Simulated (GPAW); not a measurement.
# Fe (Im-3m) in GPAW: further runs

The runs below take Fe through relaxation of cell and atoms, with PBEsol.

Program: GPAW 26.7.0. These are calculated values, not measurements. Logs are shortened: lines on timing, memory, paths and dates and some standing lists are left out, and cuts for length are marked. The log counts tension as positive stress, the text compression.

## Step 1: The crystal as given

Symmetry: Im-3m, No. 229, cubic system. The conventional cell has a = 2.886 Å, b = 2.886 Å, c = 2.886 Å, α = 90.00°, β = 90.00°, γ = 90.00°. Fe (site symmetry m-3m) has 8 Fe at 2.50 Å as nearest neighbours.

## Step 2: Relaxation of cell and atoms, PBEsol, collinear spin, ferromagnetic start

File run.py:

```python
from ase import Atoms
from ase.filters import FrechetCellFilter
from ase.io import write
from ase.optimize import BFGS
from gpaw import GPAW, PW, setup_paths

setup_paths.insert(0, '.')

atoms = Atoms(['Fe'],
              cell=[[-1.443, 1.443, 1.443],
                    [1.443, -1.443, 1.443],
                    [1.443, 1.443, -1.443]],
              scaled_positions=[[0.0, 0.0, 0.0]],
              pbc=True)
atoms.set_initial_magnetic_moments([3.0])

calc = GPAW(mode=PW(600),
            xc='PBEsol',
            kpts={'size': (13, 13, 13), 'gamma': True},
            occupations={'name': 'fermi-dirac', 'width': 0.05},
            nbands=12,
            convergence={'density': 1e-05, 'forces': 0.0001},
            maxiter=150,
            txt='gpaw.txt')
atoms.calc = calc
opt = BFGS(FrechetCellFilter(atoms), trajectory='relax.traj', logfile='-')
done = opt.run(fmax=0.02, steps=60)
calc.write('gs.gpw')
write('result.traj', atoms)
print('Converged:', done)
print('Cell:', atoms.cell.cellpar().round(4))
print('Volume:', round(atoms.get_volume(), 4))
print(atoms.get_scaled_positions().round(5))
```

Potentials or basis: PAW data sets generated in the run's folder for this functional, pw.

Command:

```console
gpaw-setup -f PBEsol Fe
OMP_NUM_THREADS=1 python run.py
```

gpaw.txt:

```text
__  _  _
 | _ |_)|_||  |
 |__||  | ||/\| - 26.7.0

Input parameters:
  mode=PW(ecut=600.0),
  convergence={'density': 1e-05, 'forces': 0.0001},
  kpts=MonkhorstPack(size=(13, 13, 13), gamma=True),
  maxiter=150,
  nbands=12,
  occupations=Occupations(name='fermi-dirac', width=0.05),
  xc=XC(name='PBEsol')

Diagonalizing LCAO Hamiltonian
Converting LCAO to pw mode

       Fe

Atoms  # Å, Bohr magnetons
|   | symbol |        x |        y |        z |    initial magnetic moments |
|---|--------|----------|----------|----------|-----------------------------|
| 0 |     Fe | 0.000000 | 0.000000 | 0.000000 | ( 0.0000,  0.0000,  3.0000) |

Unit cell  # Å
| periodic |         x |         y |         z |  lengths |     angles |
|----------|-----------|-----------|-----------|----------|------------|
|      yes | -1.443000 |  1.443000 |  1.443000 | 2.499349 | 109.471221 |
|      yes |  1.443000 | -1.443000 |  1.443000 | 2.499349 | 109.471221 |
|      yes |  1.443000 |  1.443000 | -1.443000 | 2.499349 | 109.471221 |
[... 163 lines left out ...]
SCF iterations
|iter     | |      energy | eigst |  dens |force |  magmom |
|---------|-|-------------|-------|-------|------|---------|
|iter:   1| |   -9.512422 | +0.08 |       |      |  +3.0050|
|iter:   2| |   -9.509852 | -2.15 | -0.99 |      |  +2.9805|
|iter:   3| |   -9.559609 | -2.35 | -1.03 |      |  +2.7773|
|iter:   4| |   -9.589870 | -3.24 | -1.34 |      |  +2.6633|
|iter:   5| |   -9.617117 | -2.85 | -1.46 |      |  +2.4502|
|iter:   6| |   -9.620899 | -4.12 | -1.89 |      |  +2.3283|
|iter:   7| |   -9.621736 | -4.03 | -2.08 |      |  +2.2705|
|iter:   8| |   -9.621765c| -5.32 | -2.67 |      |  +2.2475|
|iter:   9| |   -9.621791c| -5.74 | -2.99 |      |  +2.2549|
|iter:  10| |   -9.621792c| -7.45c| -3.75 |      |  +2.2564|
|iter:  11| |   -9.621792c| -8.48c| -4.30 |      |  +2.2567|
|iter:  12| |   -9.621792c| -8.89c| -5.33c|      |  +2.2567|
|iter:  13| |   -9.621792c|-10.27c| -6.69c|-24.04c|  +2.2567|

Converged in 13 steps
Energy contributions relative to reference atoms: (reference = -34587.149600)

Energy contributions:
  Kinetic:           3.862601
  Coulomb:          -3.265923
  Zero:              0.057255
  External:          0.000000
  Xc:              -10.270691
  Entropy:          -0.010067
  Spinorbit:         0.000000
  ----------------------------
  Free energy:      -9.626825
  Extrapolated:     -9.621792
[... 27 lines left out ...]
No gap
No difference between direct/indirect transitions

Stress tensor  # eV/Ang^3
|         x |         y |         z |
|-----------|-----------|-----------|
|  0.099586 | -0.000000 | -0.000000 |
| -0.000000 |  0.099586 |  0.000000 |
| -0.000000 |  0.000000 |  0.099586 |

Forces  # eV/Ang
|        x |       y |        z |
|----------|---------|----------|
| -0.00000 | 0.00000 | -0.00000 |  # Fe   0

Interpolating wave functions to new cell

       Fe

Atoms  # Å, Bohr magnetons
|   | symbol |         x |         y |         z |    initial magnetic moments |
|---|--------|-----------|-----------|-----------|-----------------------------|
| 0 |     Fe | -0.000000 | -0.000000 | -0.000000 | ( 0.0000,  0.0000,  2.2859) |

Unit cell  # Å
| periodic |         x |         y |         z |  lengths |     angles |
|----------|-----------|-----------|-----------|----------|------------|
|      yes | -1.418536 |  1.418536 |  1.418536 | 2.456977 | 109.471221 |
|      yes |  1.418536 | -1.418536 |  1.418536 | 2.456977 | 109.471221 |
|      yes |  1.418536 |  1.418536 | -1.418536 | 2.456977 | 109.471221 |
[... 163 lines left out ...]
SCF iterations
|iter     | |      energy | eigst |  dens |force |  magmom |
|---------|-|-------------|-------|-------|------|---------|
|iter:   1| |   -9.735110 | -1.34 |       |      |  +2.2567|
|iter:   2| |   -9.711090 | -3.58 | -1.16 |      |  +2.2504|
|iter:   3| |   -9.666357 | -2.46 | -1.24 |      |  +2.2063|
|iter:   4| |   -9.667523 | -3.90 | -1.98 |      |  +2.1918|
|iter:   5| |   -9.669166c| -3.29 | -2.10 |      |  +2.1514|
|iter:   6| |   -9.669202c| -5.78 | -2.68 |      |  +2.1430|
|iter:   7| |   -9.669242c| -5.03 | -2.93 |      |  +2.1363|
|iter:   8| |   -9.669243c| -7.34 | -3.48 |      |  +2.1359|
|iter:   9| |   -9.669244c| -7.65c| -3.80 |      |  +2.1356|
|iter:  10| |   -9.669244c| -8.00c| -4.75 |      |  +2.1356|
|iter:  11| |   -9.669244c| -9.33c| -5.61c|      |  +2.1356|
|iter:  12| |   -9.669244c| -9.76c| -6.33c|-23.14c|  +2.1356|

Converged in 12 steps
Energy contributions relative to reference atoms: (reference = -34587.149600)

Energy contributions:
  Kinetic:           5.392241
  Coulomb:          -4.496819
  Zero:              0.065934
  External:          0.000000
  Xc:              -10.626037
  Entropy:          -0.009128
  Spinorbit:         0.000000
  ----------------------------
  Free energy:      -9.673808
  Extrapolated:     -9.669244
[... 44 lines left out ...]
       Fe

Atoms  # Å, Bohr magnetons
|   | symbol |         x |         y |         z |    initial magnetic moments |
|---|--------|-----------|-----------|-----------|-----------------------------|
| 0 |     Fe | -0.000000 | -0.000000 | -0.000000 | ( 0.0000,  0.0000,  2.1609) |

Unit cell  # Å
| periodic |         x |         y |         z |  lengths |     angles |
|----------|-----------|-----------|-----------|----------|------------|
|      yes | -1.392756 |  1.392756 |  1.392756 | 2.412324 | 109.471221 |
|      yes |  1.392756 | -1.392756 |  1.392756 | 2.412324 | 109.471221 |
|      yes |  1.392756 |  1.392756 | -1.392756 | 2.412324 | 109.471221 |
[... 163 lines left out ...]
SCF iterations
|iter     | |      energy | eigst |  dens |force |  magmom |
|---------|-|-------------|-------|-------|------|---------|
|iter:   1| |   -9.749238 | -1.25 |       |      |  +2.1356|
|iter:   2| |   -9.726003 | -3.59 | -1.19 |      |  +2.1312|
|iter:   3| |   -9.678590 | -2.39 | -1.26 |      |  +2.0991|
|iter:   4| |   -9.679611 | -3.84 | -2.04 |      |  +2.0895|
|iter:   5| |   -9.680964c| -3.26 | -2.16 |      |  +2.0627|
|iter:   6| |   -9.680962c| -5.75 | -2.77 |      |  +2.0589|
|iter:   7| |   -9.680984c| -5.44 | -3.08 |      |  +2.0535|
|iter:   8| |   -9.680984c| -7.74c| -3.66 |      |  +2.0534|
|iter:   9| |   -9.680984c| -7.81c| -3.92 |      |  +2.0532|
|iter:  10| |   -9.680984c| -9.27c| -5.17c|      |  +2.0532|
|iter:  11| |   -9.680984c| -9.45c| -5.48c|-23.52c|  +2.0532|

Converged in 11 steps
Energy contributions relative to reference atoms: (reference = -34587.149600)

Energy contributions:
  Kinetic:           8.047056
  Coulomb:          -6.636216
  Zero:              0.074127
  External:          0.000000
  Xc:              -11.161601
  Entropy:          -0.008698
  Spinorbit:         0.000000
  ----------------------------
  Free energy:      -9.685333
  Extrapolated:     -9.680984
[... 27 lines left out ...]
No gap
No difference between direct/indirect transitions

Stress tensor  # eV/Ang^3
|         x |         y |         z |
|-----------|-----------|-----------|
| -0.017678 | -0.000000 | -0.000000 |
| -0.000000 | -0.017678 |  0.000000 |
| -0.000000 |  0.000000 | -0.017678 |

Forces  # eV/Ang
|       x |       y |        z |
|---------|---------|----------|
| 0.00000 | 0.00000 | -0.00000 |  # Fe   0

Interpolating wave functions to new cell

       Fe

Atoms  # Å, Bohr magnetons
|   | symbol |         x |         y |        z |    initial magnetic moments |
|---|--------|-----------|-----------|----------|-----------------------------|
| 0 |     Fe | -0.000000 | -0.000000 | 0.000000 | ( 0.0000,  0.0000,  2.0734) |

Unit cell  # Å
| periodic |         x |         y |         z |  lengths |     angles |
|----------|-----------|-----------|-----------|----------|------------|
|      yes | -1.398790 |  1.398790 |  1.398790 | 2.422776 | 109.471221 |
|      yes |  1.398790 | -1.398790 |  1.398790 | 2.422776 | 109.471221 |
|      yes |  1.398790 |  1.398790 | -1.398790 | 2.422776 | 109.471221 |
[... 163 lines left out ...]
SCF iterations
|iter     | |      energy | eigst |  dens |force |  magmom |
|---------|-|-------------|-------|-------|------|---------|
|iter:   1| |   -9.686129 | -1.91 |       |      |  +2.0532|
|iter:   2| |   -9.684735 | -4.73 | -1.80 |      |  +2.0544|
|iter:   3| |   -9.682156c| -3.69 | -1.87 |      |  +2.0620|
|iter:   4| |   -9.682220c| -5.14 | -2.64 |      |  +2.0645|
|iter:   5| |   -9.682297c| -4.51 | -2.77 |      |  +2.0709|
|iter:   6| |   -9.682295c| -7.27 | -3.44 |      |  +2.0717|
|iter:   7| |   -9.682294c| -6.70 | -3.68 |      |  +2.0730|
|iter:   8| |   -9.682293c| -7.64c| -4.18 |      |  +2.0730|
|iter:   9| |   -9.682293c| -7.76c| -4.47 |      |  +2.0731|
|iter:  10| |   -9.682293c| -8.95c| -5.51c|      |  +2.0731|
|iter:  11| |   -9.682293c|-10.00c| -6.12c|-24.17c|  +2.0731|

Converged in 11 steps
Energy contributions relative to reference atoms: (reference = -34587.149600)

Energy contributions:
  Kinetic:           7.368726
  Coulomb:          -6.089643
  Zero:              0.072236
  External:          0.000000
  Xc:              -11.029203
  Entropy:          -0.008820
  Spinorbit:         0.000000
  ----------------------------
  Free energy:      -9.686703
  Extrapolated:     -9.682293
[... 27 lines left out ...]
No gap
No difference between direct/indirect transitions

Stress tensor  # eV/Ang^3
|         x |         y |        z |
|-----------|-----------|----------|
|  0.000949 | -0.000000 | 0.000000 |
| -0.000000 |  0.000949 | 0.000000 |
|  0.000000 |  0.000000 | 0.000949 |

Forces  # eV/Ang
|       x |       y |        z |
|---------|---------|----------|
| 0.00000 | 0.00000 | -0.00000 |  # Fe   0

# Writing to gs.gpw (mode='')
```

Run time: 80 s. Hardware: 1 thread of Arm Neoverse V1, shared host; peak memory 0.18 GiB.

What came out:

```
Free energy                            : -9.6867 eV
Relaxed volume                         : 10.95 Å³/atom
Relaxed cell                           : a = 2.423 Å, b = 2.423 Å, c = 2.423 Å, α = 109.47°, β = 109.47°, γ = 109.47°
Space group after relaxing (to 0.05 Å) : Im-3m (No. 229)
Energy gained by relaxing              : 60.5 meV/atom
Ionic steps                            : 4
Pressure after relaxing                : -0.2 GPa
Band gap on the k mesh                 : none (metal or under the smearing width)
Net moment                             : 2.07 μB per cell
Site moments                           : Fe +2.09 μB
```

The path:
| step | energy change (eV) | largest force (eV/Å) | pressure (GPa) | volume (Å³) |
| --- | --- | --- | --- | --- |
| 1 | 0.0000 | 0.0000 | -15.96 | 12.02 |
| 2 | -0.0475 | 0.0000 | -8.69 | 11.42 |
| 3 | -0.0592 | 0.0000 | 2.83 | 10.81 |
| 4 | -0.0605 | 0.0000 | -0.15 | 10.95 |

Final structure:
```
CELL_PARAMETERS angstrom
-1.39879 1.39879 1.39879
1.39879 -1.39879 1.39879
1.39879 1.39879 -1.39879
ATOMIC_POSITIONS crystal
Fe 0.00000 0.00000 0.00000
```

Levels at points of the mesh, in eV from the Fermi level:
Spin up:
```tsv
k point	band 1	band 2	band 3	band 4	band 5	band 6	band 7	band 8
(0.00, 0.00, 0.00)	-8.89	-2.40	-2.40	-2.40	-1.08	-1.08	25.24	25.24
```
Spin down:
```
           k point  band 1  band 2  band 3  band 4  band 5  band 6  band 7  band 8
(0.00, 0.00, 0.00)   -8.64   -0.61   -0.61   -0.61    1.49    1.49   25.11   25.11
```

Caveat: each step starts from the last one's moments, so a moment once lost doesn't come back; the real-space grid changes only in steps as the cell moves.

## Step 3: Relaxation of cell and atoms, PBEsol, collinear spin, ferromagnetic start, target pressure 2 GPa, at which the enthalpy is minimised

run.py, as its differences from that of step 2:

```diff
@@ -4,2 +4,3 @@
 from ase.optimize import BFGS
+from ase.units import GPa
 from gpaw import GPAW, PW, setup_paths
@@ -25,3 +26,3 @@
 atoms.calc = calc
-opt = BFGS(FrechetCellFilter(atoms), trajectory='relax.traj', logfile='-')
+opt = BFGS(FrechetCellFilter(atoms, scalar_pressure=2 * GPa), trajectory='relax.traj', logfile='-')
 done = opt.run(fmax=0.02, steps=60)
```

Potentials or basis: PAW data sets generated in the run's folder for this functional, pw.

Command:

```console
gpaw-setup -f PBEsol Fe
OMP_NUM_THREADS=1 python run.py
```

It took 81 s on 1 thread of Arm Neoverse V1, shared host; peak memory 0.16 GiB.

Results (log left out):

| Quantity | Value |
| --- | --- |
| Free energy | -9.6861 eV |
| Relaxed volume | 10.85 Å³/atom |
| Relaxed cell | a = 2.416 Å, b = 2.416 Å, c = 2.416 Å, α = 109.47°, β = 109.47°, γ = 109.47° |
| Space group after relaxing (to 0.05 Å) | Im-3m (No. 229) |
| Energy change on relaxing (the enthalpy is what falls) | -59.9 meV/atom |
| Ionic steps | 4 |
| Pressure after relaxing | 1.9 GPa |
| Band gap on the k mesh | none (metal or under the smearing width) |
| Net moment | 2.06 μB per cell |
| Site moments | Fe +2.08 μB |

The path:
```csv
step,energy change (eV),largest force (eV/Å),pressure (GPa),volume (Å³)
1,0.0000,0.0000,-15.96,12.02
2,-0.0511,0.0000,-7.51,11.34
3,-0.0567,0.0000,5.02,10.71
4,-0.0599,0.0000,1.85,10.85
```

Final structure:
```cif
data_structure
_symmetry_space_group_name_H-M 'P 1'
_symmetry_Int_Tables_number 1
_cell_length_a 2.4157
_cell_length_b 2.4157
_cell_length_c 2.4157
_cell_angle_alpha 109.471
_cell_angle_beta 109.471
_cell_angle_gamma 109.471
_cell_volume 10.85
loop_
_atom_site_label
_atom_site_type_symbol
_atom_site_fract_x
_atom_site_fract_y
_atom_site_fract_z
_atom_site_occupancy
Fe1 Fe 0.00000 0.00000 0.00000 1
```

Levels at points of the mesh, in eV from the Fermi level:
Spin up:
```tsv
k point	band 1	band 2	band 3	band 4	band 5	band 6	band 7	band 8
(0.00, 0.00, 0.00)	-8.95	-2.43	-2.43	-2.43	-1.09	-1.09	25.23	25.23
```
Spin down:
```tsv
k point	band 1	band 2	band 3	band 4	band 5	band 6	band 7
(0.00, 0.00, 0.00)	-8.70	-0.64	-0.64	-0.64	1.47	1.47	25.20
```

Caveat: each step starts from the last one's moments, so a moment once lost doesn't come back; the real-space grid changes only in steps as the cell moves.
